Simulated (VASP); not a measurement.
# Deformation potentials: assorted systems

PBE, deformation potentials by finite strains, VASP 6.6.1. Variation: hydrostatic, xx deformation; Step (strain; for the hydrostatic kind the relative change of volume): 0.01; Strains: hydrostatic, xx. Cutoff, mesh and other numerical settings are chosen for each system.

| System | Space group | Gap deformation potential per relative change of volume (eV) | The same for the direct gap at Gamma per relative change of volume (eV) |
|---|---|---|---|
| C | Fd-3m | -2.17 | -2.74 |
| AlN | F-43m | -0.55 | -8.73 |
| MgO | Fm-3m | -9.44 | -9.44 |
| PbF₂ | Fm-3m | -0.01 | -7.24 |
| Si | Fd-3m | 1.70 | -0.43 |
| SiC | F-43m | 0.91 | -11.70 |
| MgS | Fm-3m | -2.21 | -7.79 |
| PbS | Fm-3m | 3.35 | -7.84 |
| GaAs | F-43m | -7.28 | -7.28 |
| PbSe | Fm-3m | 2.98 | -6.66 |
| BeTe | F-43m | 2.38 | -0.41 |

Limits: Shifts of single edges take the deepest core levels as the reference, which a strain moves a little too; spin-orbit coupling is left out, which matters most with heavy elements; noted for C, Si: edges are followed at points of the search mesh, which may miss the true minimum; noted for BeTe: the relaxation made the cell 7 % larger than the one given.

## Input for PbS (Fm-3m)

INCAR.step1:
```
PREC = Accurate
ENCUT = 340
EDIFF = 1E-8
LREAL = F
LASPH = T
LWAVE = F
LCHARG = F
ALGO = Normal
NELM = 100
ISMEAR = 0
SIGMA = 0.01
EFERMI = MIDGAP
GGA = PE
IBRION = 2
ISIF = 3
NSW = 60
EDIFFG = -0.001
```

INCAR.step2, as INCAR.step1 but for:
```
- IBRION = 2
- ISIF = 3
- NSW = 60
- EDIFFG = -0.001
+ ISYM = 0
+ NBANDS = 18
```

INCAR.step3, as INCAR.step2 but for:
```
- ISYM = 0
+ ICORELEVEL = 1
```

INCAR.step5, as INCAR.step3 but for:
```
- ICORELEVEL = 1
- NBANDS = 18
+ IBRION = 2
+ ISIF = 2
+ NSW = 40
+ EDIFFG = -0.001
```

KPOINTS.step1:
```
k-points
0
Gamma
  9 9 9
```

KPOINTS.step2:
```
k-points
0
Gamma
  10 10 10
```

KPOINTS.step3:
```
k-points
0
Gamma
  7 7 7
```

KPOINTS_OPT:
```
Gamma, valence top, conduction bottom
9
Reciprocal
 0.0000000000  0.0000000000  0.0000000000 1
 0.5000000000  0.0000000000  0.0000000000 1
 0.0000000000  0.5000000000  0.0000000000 1
 0.0000000000  0.0000000000  0.5000000000 1
 0.5000000000  0.5000000000  0.5000000000 1
 0.5000000000  0.0000000000  0.0000000000 1
 0.0000000000  0.5000000000  0.0000000000 1
 0.0000000000  0.0000000000  0.5000000000 1
 0.5000000000  0.5000000000  0.5000000000 1
```

POSCAR.step1:
```
PbS
1.0
    0.0000000000      2.9657500000      2.9657500000
    2.9657500000      0.0000000000      2.9657500000
    2.9657500000      2.9657500000      0.0000000000
Pb S
1 1
Direct
    0.0000000000      0.0000000000      0.0000000000
    0.5000000000      0.5000000000      0.5000000000
```

POSCAR.step2:
```
Pb S
 1.0000000000000000
     0.0000000000000000    2.9959311810415725    2.9959311810415725
     2.9959311810415725    0.0000000000000000    2.9959311810415725
     2.9959311810415725    2.9959311810415725    0.0000000000000000
 Pb  S
   1   1
Direct
  0.0000000000000000  0.0000000000000000 -0.0000000000000000
  0.5000000000000000  0.5000000000000000  0.5000000000000000
```

POSCAR.step3:
```
Pb S
 1.0000000000000000
     0.0000000000000000    2.9859613693555493    2.9859613693555493
     2.9859613693555493    0.0000000000000000    2.9859613693555493
     2.9859613693555493    2.9859613693555493    0.0000000000000000
 Pb  S
   1   1
Direct
  0.0000000000000000  0.0000000000000000 -0.0000000000000000
  0.5000000000000000  0.5000000000000000  0.5000000000000000
```

POSCAR.step4:
```
Pb S
 1.0000000000000000
     0.0000000000000000    3.0059342808826517    3.0059342808826517
     3.0059342808826517    0.0000000000000000    3.0059342808826517
     3.0059342808826517    3.0059342808826517    0.0000000000000000
 Pb  S
   1   1
Direct
  0.0000000000000000  0.0000000000000000 -0.0000000000000000
  0.5000000000000000  0.5000000000000000  0.5000000000000000
```

POSCAR.step5:
```
Pb S
 1.0000000000000000
     0.0000000000000000    2.9959311810415725    2.9959311810415725
     2.9659718692311570    0.0000000000000000    2.9959311810415725
     2.9659718692311570    2.9959311810415725    0.0000000000000000
 Pb  S
   1   1
Direct
  0.0000000000000000  0.0000000000000000  0.0000000000000000
  0.5000000000000000  0.5000000000000000  0.5000000000000000
```

POSCAR.step6:
```
Pb S
   1.00000000000000
     0.0000000000000000    2.9959311810415725    2.9959311810415725
     2.9659718692311570    0.0000000000000000    2.9959311810415725
     2.9659718692311570    2.9959311810415725    0.0000000000000000
  Pb              S
     1     1
Direct
     0.0000000000000000    0.0000000000000000    0.0000000000000000
     0.5000000000000000    0.5000000000000000    0.5000000000000000
```

POSCAR.step7:
```
Pb S
 1.0000000000000000
     0.0000000000000000    2.9959311810415725    2.9959311810415725
     3.0258904928519881    0.0000000000000000    2.9959311810415725
     3.0258904928519881    2.9959311810415725    0.0000000000000000
 Pb  S
   1   1
Direct
  0.0000000000000000  0.0000000000000000 -0.0000000000000000
  0.5000000000000001  0.5000000000000000  0.4999999999999998
```

POSCAR.step8:
```
Pb S
   1.00000000000000
     0.0000000000000000    2.9959311810415725    2.9959311810415725
     3.0258904928519881    0.0000000000000000    2.9959311810415725
     3.0258904928519881    2.9959311810415725    0.0000000000000000
  Pb              S
     1     1
Direct
     0.0000000000000000    0.0000000000000000    0.0000000000000000
     0.5000000000000000    0.5000000000000000    0.5000000000000000
```

Commands (each step's output is kept before the next begins):
```
cat potpaw_PBE.64/Pb_d/POTCAR potpaw_PBE.64/S/POTCAR > POTCAR
cp INCAR.step1 INCAR
cp KPOINTS.step1 KPOINTS
cp POSCAR.step1 POSCAR
mpirun -np 2 vasp_std > vasp.out
cp CONTCAR POSCAR
cp INCAR.step2 INCAR
cp KPOINTS.step2 KPOINTS
cp POSCAR.step2 POSCAR
mpirun -np 2 vasp_std > vasp.out
cp INCAR.step3 INCAR
cp KPOINTS.step3 KPOINTS
cp POSCAR.step3 POSCAR
mpirun -np 2 vasp_std > vasp.out
cp POSCAR.step4 POSCAR
mpirun -np 2 vasp_std > vasp.out
cp INCAR.step5 INCAR
cp POSCAR.step5 POSCAR
mpirun -np 2 vasp_std > vasp.out
cp INCAR.step3 INCAR
cp POSCAR.step6 POSCAR
mpirun -np 2 vasp_std > vasp.out
cp INCAR.step5 INCAR
cp POSCAR.step7 POSCAR
mpirun -np 2 vasp_std > vasp.out
cp INCAR.step3 INCAR
cp POSCAR.step8 POSCAR
mpirun -np 2 vasp_std > vasp.out
```

Timing: 11 timed runs behind this (inputs of 2 to 3 atoms) took 61 s to 7.4 min of wall time each (median 2.5 min), on 2 MPI ranks of various Intel Xeon processors. The hosts were shared with other jobs.
